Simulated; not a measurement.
Geometry optimisation: input, command and trajectory.

```yaml
crystal:
  lattice:
    - [2.0988779158, 1.2117877297, 10.1187765856]
    - [-2.0988779158, 1.2117877297, 10.1187765856]
    - [0.0, -2.4235754593, 10.1187765856]
  atoms:
    - { symbol: As, position: [0.6027709373, 0.6027709373, 0.6027709373] }
    - { symbol: As, position: [0.3972290627, 0.3972290627, 0.3972290627] }
    - { symbol: Te, position: [0.784016164, 0.784016164, 0.784016164] }
    - { symbol: Te, position: [0.0, 0.0, 0.0] }
    - { symbol: Te, position: [0.215983836, 0.215983836, 0.215983836] }
basis:
  ecutwfc: 420
kpoints:
  mp_grid: { grid: [12, 12, 12] }
hamiltonian:
  xc: pbe
scf:
  occupations: { method: gaussian, width: 0.01 }
output:
  forces: true
  stress: true
  eigenvalues: true
relax:
  adjacent_minimum: "off"
  f_tol: 0.01
  max_steps: 60
  cell: { stress_tol: 0.1 }
```

```bash
dft run input.yaml --threads 2 --pin off --max-ram 5120MiB --backend cpu --events-out ev --progress --plain --runs-dir out
```

The calculation used an electronic-structure code, DFT PBE, scalar-relativistic, plane waves, PAW.

Of 7 frames 7 are shown, positions in Å and forces in eV/Å; the SCF threshold varies from step to step. Steps run on the plane waves of an earlier cell, with a Pulay correction in the pressure. The basis is chosen afresh for the last frame, the zero of the energies, and at times for earlier ones too; energy and pressure can step there, also at an unchanged geometry. Where two frames share a geometry here, they differ by under 2 meV/atom and 0.3 GPa. The end is built of layers, and without a dispersion correction their distances are poorly fixed.

```xyz
5
Lattice="2.0989 1.2118 10.1188 -2.0989 1.2118 10.1188 0.0000 -2.4236 10.1188" Properties=species:S:1:pos:R:3:forces:R:3 pbc="T T T" step=1 free_energy_over_end_meV_per_atom=26.29 pressure_GPa=-3.31
As    0.0000    0.0000   18.2979    0.0000    0.0000   -0.0174
As    0.0000    0.0000   12.0584    0.0000    0.0000    0.0174
Te    0.0000    0.0000   23.7999    0.0000    0.0000   -0.4417
Te    0.0000    0.0000    0.0000    0.0000    0.0000    0.0000
Te    0.0000    0.0000    6.5565    0.0000    0.0000    0.4417
5
Lattice="2.0497 1.1834 9.9219 -2.0497 1.1834 9.9219 0.0000 -2.3668 9.9219" Properties=species:S:1:pos:R:3:forces:R:3 pbc="T T T" step=2 free_energy_over_end_meV_per_atom=11.87 pressure_GPa=2.01
As    0.0000    0.0000   18.0739    0.0000    0.0000    0.0243
As    0.0000    0.0000   11.6917    0.0000    0.0000   -0.0243
Te    0.0000    0.0000   23.1487    0.0000    0.0000    0.4457
Te    0.0000    0.0000    0.0000    0.0000    0.0000    0.0000
Te    0.0000    0.0000    6.6170    0.0000    0.0000   -0.4457
5
Lattice="2.0436 1.1799 9.9750 -2.0436 1.1799 9.9750 0.0000 -2.3598 9.9750" Properties=species:S:1:pos:R:3:forces:R:3 pbc="T T T" step=3 free_energy_over_end_meV_per_atom=1.04 pressure_GPa=0.02
As    0.0000    0.0000   18.0779    0.0000    0.0000   -0.0029
As    0.0000    0.0000   11.8470    0.0000    0.0000    0.0029
Te    0.0000    0.0000   23.4292    0.0000    0.0000   -0.0968
Te    0.0000    0.0000    0.0000    0.0000    0.0000    0.0000
Te    0.0000    0.0000    6.4957    0.0000    0.0000    0.0968
5
Lattice="2.0535 1.1856 10.0621 -2.0535 1.1856 10.0621 0.0000 -2.3712 10.0621" Properties=species:S:1:pos:R:3:forces:R:3 pbc="T T T" step=4 free_energy_over_end_meV_per_atom=0.02 pressure_GPa=-0.14
As    0.0000    0.0000   18.2721    0.0000    0.0000   -0.0096
As    0.0000    0.0000   11.9142    0.0000    0.0000    0.0096
Te    0.0000    0.0000   23.5662    0.0000    0.0000   -0.0124
Te    0.0000    0.0000    0.0000    0.0000    0.0000    0.0000
Te    0.0000    0.0000    6.6201    0.0000    0.0000    0.0124
5
Lattice="2.0500 1.1836 10.0871 -2.0500 1.1836 10.0871 0.0000 -2.3672 10.0871" Properties=species:S:1:pos:R:3:forces:R:3 pbc="T T T" step=5 free_energy_over_end_meV_per_atom=-0.11 pressure_GPa=-0.02
As    0.0000    0.0000   18.3207    0.0000    0.0000   -0.0051
As    0.0000    0.0000   11.9405    0.0000    0.0000    0.0051
Te    0.0000    0.0000   23.6183    0.0000    0.0000   -0.0020
Te    0.0000    0.0000    0.0000    0.0000    0.0000    0.0000
Te    0.0000    0.0000    6.6430    0.0000    0.0000    0.0020
5
Lattice="2.0463 1.1814 10.1500 -2.0463 1.1814 10.1500 0.0000 -2.3629 10.1500" Properties=species:S:1:pos:R:3:forces:R:3 pbc="T T T" step=6 free_energy_over_end_meV_per_atom=-0.19 pressure_GPa=0.05
As    0.0000    0.0000   18.4427    0.0000    0.0000   -0.0009
As    0.0000    0.0000   12.0072    0.0000    0.0000    0.0009
Te    0.0000    0.0000   23.7496    0.0000    0.0000    0.0023
Te    0.0000    0.0000    0.0000    0.0000    0.0000    0.0000
Te    0.0000    0.0000    6.7003    0.0000    0.0000   -0.0023
5
Lattice="2.0463 1.1814 10.1500 -2.0463 1.1814 10.1500 0.0000 -2.3629 10.1500" Properties=species:S:1:pos:R:3:forces:R:3 pbc="T T T" step=7 free_energy_over_end_meV_per_atom=0.00 pressure_GPa=0.05
As    0.0000    0.0000   18.4427    0.0000    0.0000   -0.0009
As    0.0000    0.0000   12.0072    0.0000    0.0000    0.0009
Te    0.0000    0.0000   23.7496    0.0000    0.0000    0.0024
Te    0.0000    0.0000    0.0000    0.0000    0.0000    0.0000
Te    0.0000    0.0000    6.7003    0.0000    0.0000   -0.0024
```

It took 9.1 min on 2 threads of Intel(R) Xeon(R) Processor @ 2.50GHz (Skylake/Cascade Lake), on a shared host, peak memory 1.2 GiB.